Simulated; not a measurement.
**Pa: eigenvalues along the path**

```xyz
1
Lattice="-1.9700 1.9700 1.6220 1.9700 -1.9700 1.6220 1.9700 1.9700 -1.6220" Properties=species:S:1:pos:R:3 pbc="T T T"
Pa    0.0000    0.0000    0.0000
```

The cell is COD entry 1537782, as deposited and not checked against the literature; nothing was relaxed.

Where the f shell is localised, expect the real compound to differ from this run without U.

No spin–orbit coupling, which matters for the heavy atoms here.

Level of theory: DFT, PBE, all-electron LAPW, scalar-relativistic.

Settings: a Γ-centred 13×13×13 k mesh, Fermi–Dirac smearing of 0.05 eV, basis error target 0.5 meV/atom, no spin polarisation.

Path points, in fractions of the reciprocal vectors: Γ (0.000, 0.000, 0.000), X (0.000, 0.000, 0.500), M (-0.500, 0.500, 0.500), Z (0.419, 0.419, -0.419), Z0 (-0.419, 0.581, 0.419), P (0.250, 0.250, 0.250). Levels in eV from the Fermi level; bands 11 to 23, counted from the lowest band of the run. The gap is zero.

```
# k(1/Å) point b11 b12 b13 b14 b15 b16 b17 b18 b19 b20 b21 b22 b23
0.000 Γ -16.61 -16.61 -16.15 -4.62 -0.34 -0.34 -0.13 0.60 1.84 1.84 2.76 2.77 2.84
0.141 - -16.79 -16.60 -16.18 -4.40 -0.51 -0.35 0.10 0.61 1.83 1.84 2.39 2.78 2.79
0.282 - -17.29 -16.57 -16.27 -3.84 -0.65 -0.36 0.41 0.65 1.82 1.88 1.97 2.79 2.84
0.423 - -17.96 -16.53 -16.41 -3.25 -0.57 -0.38 0.68 0.71 1.66 1.83 2.13 2.79 2.81
0.564 - -18.66 -16.56 -16.49 -2.94 -0.41 -0.26 0.80 0.90 1.44 1.87 2.57 2.72 2.79
0.705 - -19.30 -16.71 -16.44 -2.89 -0.43 0.05 0.91 1.17 1.30 1.95 2.32 2.79 2.90
0.846 - -19.80 -16.84 -16.41 -2.95 -0.44 0.19 1.03 1.21 1.50 2.07 2.08 2.78 2.86
0.987 - -20.12 -16.92 -16.38 -3.00 -0.45 0.23 1.15 1.15 1.79 1.89 2.18 2.78 2.78
1.128 X -20.23 -16.95 -16.37 -3.02 -0.46 0.24 1.14 1.21 1.81 1.91 2.23 2.74 2.78
1.269 - -20.20 -16.98 -16.51 -2.86 -0.54 0.12 1.04 1.28 1.83 1.89 2.14 2.97 2.98
1.410 - -20.11 -17.08 -16.90 -2.51 -0.66 -0.27 0.91 1.33 1.83 1.88 2.05 3.14 3.46
1.550 - -19.98 -17.44 -17.23 -2.34 -0.97 -0.49 0.80 1.35 1.69 1.97 2.03 2.54 4.12
1.691 - -19.81 -18.02 -17.39 -2.51 -1.84 0.03 0.70 1.36 1.49 2.05 2.07 2.32 5.03
1.832 - -19.64 -18.56 -17.55 -2.80 -2.68 0.54 0.62 1.32 1.37 2.10 2.18 2.25 6.27
1.973 - -19.49 -18.98 -17.69 -3.36 -3.05 0.56 0.88 1.20 1.38 2.16 2.23 2.28 7.82
2.114 - -19.38 -19.25 -17.77 -3.80 -3.21 0.53 1.05 1.13 1.39 2.21 2.23 2.35 9.36
2.255 M -19.35 -19.35 -17.80 -3.95 -3.27 0.51 1.11 1.11 1.39 2.23 2.23 2.37 9.94
2.455 - -19.32 -19.26 -17.74 -3.66 -3.15 0.54 1.06 1.10 1.39 2.16 2.26 2.33 9.08
2.654 - -19.22 -19.01 -17.57 -3.09 -2.58 0.62 0.89 1.05 1.36 1.98 2.19 2.37 7.21
2.853 - -18.99 -18.61 -17.31 -2.61 -1.46 0.60 0.77 0.89 1.29 1.73 2.01 2.54 5.63
3.053 - -18.59 -18.11 -17.00 -2.09 -0.65 0.19 0.59 1.00 1.12 1.46 1.92 2.72 4.30
3.252 - -18.03 -17.57 -16.68 -1.75 -1.21 -0.22 0.90 0.93 1.17 1.32 1.96 2.82 3.21
3.451 - -17.38 -17.08 -16.40 -3.00 -0.87 -0.48 0.72 0.79 1.39 1.75 2.14 2.39 2.84
3.651 - -16.83 -16.73 -16.21 -4.17 -0.51 -0.48 0.27 0.63 1.71 1.96 2.30 2.45 2.80
3.850 Γ -16.61 -16.61 -16.15 -4.62 -0.34 -0.34 -0.13 0.60 1.84 1.84 2.76 2.77 2.84
4.053 - -16.66 -16.66 -16.52 -4.15 -0.46 -0.46 -0.14 0.48 1.80 1.80 2.06 3.01 3.29
4.256 - -17.38 -16.82 -16.82 -3.04 -0.71 -0.71 -0.18 0.13 1.69 1.79 1.79 3.47 3.47
4.459 - -18.31 -17.10 -17.10 -1.81 -0.83 -0.83 -0.44 -0.18 1.59 1.85 1.85 3.58 3.58
4.662 - -19.02 -17.49 -17.49 -1.15 -0.78 -0.66 -0.66 -0.13 1.68 1.98 1.98 3.66 3.66
4.866 - -19.36 -17.95 -17.95 -1.93 -0.22 -0.22 -0.06 -0.02 1.74 2.12 2.12 3.42 3.83
5.069 - -19.29 -18.42 -18.42 -2.66 0.13 0.33 0.33 0.34 1.31 2.21 2.21 2.96 4.37
5.272 - -18.88 -18.84 -18.84 -3.26 -0.44 0.29 0.77 0.77 1.05 2.23 2.23 2.66 5.49
5.475 Z -19.15 -19.15 -18.31 -3.69 -2.03 0.42 1.01 1.01 1.24 2.23 2.23 2.48 7.21
5.733 - -19.21 -18.84 -18.40 -3.10 -0.70 0.21 0.39 0.87 1.43 2.19 2.31 2.55 5.14
5.991 - -19.70 -18.37 -17.84 -2.26 -0.78 -0.50 0.40 0.85 1.75 2.13 2.36 3.05 3.37
6.250 - -20.08 -17.94 -17.26 -2.95 -1.45 -0.34 0.83 0.87 1.81 2.09 2.24 2.53 4.20
6.508 - -20.22 -17.76 -17.00 -3.48 -1.88 0.09 0.88 0.96 1.82 2.08 2.21 2.32 5.09
6.766 - -20.08 -17.94 -17.26 -2.95 -1.45 -0.34 0.83 0.87 1.81 2.09 2.24 2.53 4.20
7.024 - -19.70 -18.37 -17.84 -2.26 -0.78 -0.50 0.40 0.85 1.75 2.13 2.36 3.05 3.37
7.282 - -19.21 -18.84 -18.40 -3.10 -0.70 0.21 0.39 0.87 1.43 2.19 2.31 2.55 5.14
7.541 Z0 -19.15 -19.15 -18.31 -3.69 -2.03 0.42 1.01 1.01 1.24 2.23 2.23 2.48 7.21
7.580 - -19.20 -19.20 -18.20 -3.75 -2.29 0.44 1.03 1.03 1.28 2.23 2.23 2.45 7.59
7.619 - -19.24 -19.24 -18.11 -3.80 -2.54 0.46 1.05 1.05 1.31 2.23 2.23 2.43 7.98
7.658 - -19.27 -19.27 -18.02 -3.85 -2.75 0.48 1.07 1.07 1.33 2.23 2.23 2.41 8.38
7.697 - -19.30 -19.30 -17.94 -3.88 -2.94 0.49 1.08 1.08 1.35 2.23 2.23 2.40 8.78
7.736 - -19.32 -19.32 -17.88 -3.91 -3.08 0.50 1.09 1.09 1.37 2.23 2.23 2.39 9.18
7.775 - -19.33 -19.33 -17.84 -3.93 -3.19 0.51 1.10 1.10 1.38 2.23 2.23 2.38 9.54
7.814 - -19.34 -19.34 -17.81 -3.94 -3.25 0.51 1.10 1.10 1.39 2.23 2.23 2.38 9.82
7.853 M -19.35 -19.35 -17.80 -3.95 -3.27 0.51 1.11 1.11 1.39 2.23 2.23 2.37 9.94
8.980 X -20.23 -16.95 -16.37 -3.02 -0.46 0.24 1.14 1.21 1.81 1.91 2.23 2.74 2.78
9.101 - -20.19 -17.06 -16.41 -2.82 -0.55 0.26 1.13 1.33 1.79 1.92 2.22 2.30 3.31
9.222 - -20.09 -17.36 -16.51 -2.24 -0.76 0.31 1.11 1.58 1.74 1.92 1.95 2.17 3.95
9.343 - -19.92 -17.78 -16.68 -1.41 -0.95 0.41 1.09 1.63 1.67 1.85 2.01 2.09 4.26
9.464 - -19.68 -18.23 -16.92 -1.05 -0.52 0.53 1.05 1.49 1.59 1.97 2.08 2.08 3.36
9.585 - -19.40 -18.65 -17.22 -1.00 0.18 0.67 0.96 1.51 1.66 1.84 2.16 2.24 2.46
9.707 - -19.07 -18.99 -17.56 -0.80 0.48 0.78 0.86 1.45 1.66 1.68 2.14 2.25 2.33
9.828 - -19.20 -18.70 -17.93 -0.44 0.57 0.60 0.79 1.26 1.42 1.51 2.31 2.37 2.60
9.949 P -19.28 -18.32 -18.32 0.05 0.05 0.59 0.76 1.34 1.34 1.40 2.36 2.36 2.77
```

The run behind this took 20 s of wall time on one thread (processor not recorded). The program was a development build.
